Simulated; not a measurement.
Here is a calculation.

The input input.yaml:

```yaml
crystal:
  lattice:
    - [1.801254, -3.185015, 0.0]
    - [1.801254, 3.185015, 0.0]
    - [0.0, 0.0, 7.516455]
  atoms:
    - { symbol: Sb, position: [0.0, 0.5, 0.326235] }
    - { symbol: Sb, position: [0.5, 0.0, 0.673765] }
    - { symbol: "Y", position: [0.0, 0.0, 0.0] }
hamiltonian:
  xc:
    exchange: pbe
    correlation: pbe
    exx: { coeff: 0.1, omega: 0.2078699 }
  pseudopotentials: { kind: paw }
kpoints:
  mp_grid: { grid: [5, 5, 2] }
scf:
  occupations: { method: fermi_dirac, width: 0.05 }
output:
  forces: true
  stress: true
  eigenvalues: true
  write_density: true
  write_potential: true
  elf: true
  volumetric_format: npy
```

Potentials or basis: built-in PAW.

Command:

```bash
$ dft run input.yaml --threads 2 --pin off --max-ram 5632MiB --backend cpu --events-out ev --progress --plain --runs-dir out
```

Estimate the pressure.

-0.8 GPa.

Predict the band gap on the k mesh.

none (metal or under the smearing width).

Predict the largest force.

0.208 eV/Å.

Stress tensor (GPa, compression positive):
```
-0.37  0.00  0.00
 0.00 -0.28  0.00
 0.00  0.00 -1.83
```

Caveat: the k mesh is coarse (spacing up to 0.42 Å⁻¹), so the values aren't converged, least of all with exact exchange; the PAW data sets come from PBE, with cores solved anew for the run's functional, which leaves a small shift of forces and pressure; the thresholds are loose for stress. Spin-orbit coupling is left out, which matters for the levels of Sb.

Run time: the run behind this (3 atoms in its input) needed 26 s of wall time on 2 threads of Intel Xeon 6975P-C (Granite Rapids), with a peak memory of 1.3 GiB. The host was shared, and the program was a development build.
